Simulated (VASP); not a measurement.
# Settings for AgI: band structure

AgI, P6_3mc (no. 186), 4 atoms in the cell. R2SCAN, spin-orbit coupling; PAW potentials I, Ag (PBE set). VASP 6.6.1.

Wanted: band energies at the path's corners within 0.006 eV; smallest gap over path and mesh within 0.003 eV.

What the run is for: bands; Accuracy asked: tight; Route: KPOINTS_OPT.

Band energies at the path's corners: counted from the valence top.

POSCAR:
```
AgI
1.0
    4.5900000000      0.0000000000      0.0000000000
   -2.2950000000      3.9750566034      0.0000000000
    0.0000000000      0.0000000000      7.5200000000
I Ag
2 2
Direct
    0.3333333333      0.6666666667      0.5000000000
    0.6666666667      0.3333333333      0.0000000000
    0.3333333333      0.6666666667      0.1300000000
    0.6666666667      0.3333333333      0.6300000000
```

The series start from Plane-wave cutoff (eV): 290; k-point mesh: 5 × 5 × 3; k points a path segment: 12; Electronic threshold (eV): 1e-6; Precision mode (PREC): Accurate; Bands in all (NBANDS): 64; Aspherical gradient terms in the spheres (LASPH): yes; Highest l that the mixer handles (LMAXMIX): 4. Each series keeps the choices made before it, and each single choice may use up half of a tolerance.

## Plane-wave cutoff (eV)

| Plane-wave cutoff (eV) | Band energies at the path's corners, largest deviation (eV) | Smallest gap over path and mesh (eV) | Time (s) |
|---|---|---|---|
| 200 | 0.0594 | 1.6784 | 121 |
| 250 | 0.0033 | 1.6168 | 142 |
| 290 | 0.0097 | 1.6105 | 258 |
| 320 | 0.0070 | 1.6130 | 277 |
| 400 | 0.0007 | 1.6184 | 402 |
| 500 (reference) | 0.0000 | 1.6189 | 524 |

Chosen: 400, the loosest value from which every tighter one stays within half of the tolerance.

## k-point mesh

| k-point mesh | Band energies at the path's corners, largest deviation (eV) | Smallest gap over path and mesh (eV) | Time (s) |
|---|---|---|---|
| 2 × 2 × 1 | 0.0330 | 1.5992 | 368 |
| 3 × 3 × 2 | 0.0096 | 1.6124 | 370 |
| 4 × 4 × 2 | 0.0023 | 1.6174 | 329 |
| 5 × 5 × 3 | 0.0008 | 1.6184 | 402 |
| 6 × 6 × 3 | 0.0003 | 1.6187 | 467 |
| 7 × 7 × 4 (reference) | 0.0000 | 1.6188 | 479 |

Chosen: 4 × 4 × 2.

## Electronic threshold (eV)

| Electronic threshold (eV) | Band energies at the path's corners, largest deviation (eV) | Smallest gap over path and mesh (eV) | Time (s) |
|---|---|---|---|
| 0.001 | 0.0005 | 1.6182 | 154 |
| 0.0001 | 0.0013 | 1.6164 | 160 |
| 1e-5 | 0.0003 | 1.6174 | 152 |
| 1e-6 | 0.0003 | 1.6174 | 181 |
| 1e-7 (reference) | 0.0000 | 1.6177 | 191 |

Chosen: 0.001.

## Precision mode (PREC)

| Precision mode (PREC) | Band energies at the path's corners, largest deviation (eV) | Smallest gap over path and mesh (eV) | Time (s) |
|---|---|---|---|
| SingleN | crashed | crashed | 9.2 |
| Normal | 0.0001 | 1.6181 | 55 |
| Accurate (reference) | 0.0000 | 1.6182 | 154 |

Chosen: Normal.

## Bands in all (NBANDS)

| Bands in all (NBANDS) | Band energies at the path's corners, largest deviation (eV) | Smallest gap over path and mesh (eV) | Time (s) |
|---|---|---|---|
| 40 | 0.0633 | 1.6081 | 38 |
| 42 | 0.0045 | 1.6131 | 42 |
| 44 | 0.0008 | 1.6179 | 43 |
| 48 | 0.0007 | 1.6175 | 46 |
| 64 | 0.0007 | 1.6181 | 55 |
| 84 (reference) | 0.0000 | 1.6176 | 71 |

Chosen: 44.

## Aspherical gradient terms in the spheres (LASPH)

| Aspherical gradient terms in the spheres (LASPH) | Band energies at the path's corners, largest deviation (eV) | Smallest gap over path and mesh (eV) | Time (s) |
|---|---|---|---|
| yes | 0.0000 | 1.6179 | 43 |
| no | 0.0078 | 1.6136 | 36 |

Chosen: yes; no other choice that stays within half of the tolerance saves 30 % of the time.

## Highest l that the mixer handles (LMAXMIX)

| Highest l that the mixer handles (LMAXMIX) | Band energies at the path's corners, largest deviation (eV) | Smallest gap over path and mesh (eV) | Time (s) |
|---|---|---|---|
| 4 | 0.0000 | 1.6179 | 43 |
| 2 | 0.0007 | 1.6172 | 43 |
| 6 | 0.0000 | 1.6179 | 42 |

Chosen: 4.

Also changed on the way: k points a path segment: 5.

## All choices together

| Input | Band energies at the path's corners, largest deviation (eV) | Smallest gap over path and mesh (eV) | Time (s) |
|---|---|---|---|
| the program's defaults (naive) | 0.0116 | 1.6091 | 62 |
| chosen settings | 0.0020 | 1.6179 | 43 |
| reference settings throughout | 0.0000 | 1.6196 | 1574 |

The tolerance is met.

## The input

INCAR:
```
METAGGA = R2SCAN
LSORBIT = T
MAGMOM = 0 0 0 0 0 0 0 0 0 0 0 0
LORBIT = 11
ISMEAR = 0
SIGMA = 0.03
LWAVE = F
LCHARG = F
NBANDS = 44
PREC = Normal
LASPH = T
LREAL = F
ALGO = Normal
EDIFF = 0.001
NELM = 200
GGA_COMPAT = F
ENCUT = 400
EFERMI = MIDGAP
LMAXMIX = 4
LMIXTAU = T
KPAR = 4
```

KPOINTS:
```
Automatic mesh
0
Gamma
  4 4 2
  0 0 0
```

KPOINTS_OPT:
```
path GMKGALHA,LM,KH
5
line-mode
reciprocal
 0.0000000000  0.0000000000  0.0000000000  G
 0.5000000000  0.0000000000  0.0000000000  M

 0.5000000000  0.0000000000  0.0000000000  M
 0.3333333333  0.3333333333  0.0000000000  K

 0.3333333333  0.3333333333  0.0000000000  K
 0.0000000000  0.0000000000  0.0000000000  G

 0.0000000000  0.0000000000  0.0000000000  G
 0.0000000000  0.0000000000  0.5000000000  A

 0.0000000000  0.0000000000  0.5000000000  A
 0.5000000000  0.0000000000  0.5000000000  L

 0.5000000000  0.0000000000  0.5000000000  L
 0.3333333333  0.3333333333  0.5000000000  H

 0.3333333333  0.3333333333  0.5000000000  H
 0.0000000000  0.0000000000  0.5000000000  A

 0.5000000000  0.0000000000  0.5000000000  L
 0.5000000000  0.0000000000  0.0000000000  M

 0.3333333333  0.3333333333  0.0000000000  K
 0.3333333333  0.3333333333  0.5000000000  H
```

Commands:
```
cat potpaw_PBE.64/I/POTCAR potpaw_PBE.64/Ag/POTCAR > POTCAR
mpirun -np 8 vasp_ncl > vasp.out
```

Limits: r2SCAN gaps are mostly well below measured ones.

The chosen input took VASP 6.6.1 43 s on 8 cores (Intel Xeon Platinum 8559C (Emerald Rapids)), a shared host.

## An input that fails: fixed density asked without a density file (and a path of k points in place of the mesh)

VASP's message: ERROR: charge density could not be read from file CHGCAR for ICHARG>10.

Changes against the starting input:
```
- NELM = 200
+ NELM = 80
+ ICHARG = 11
```
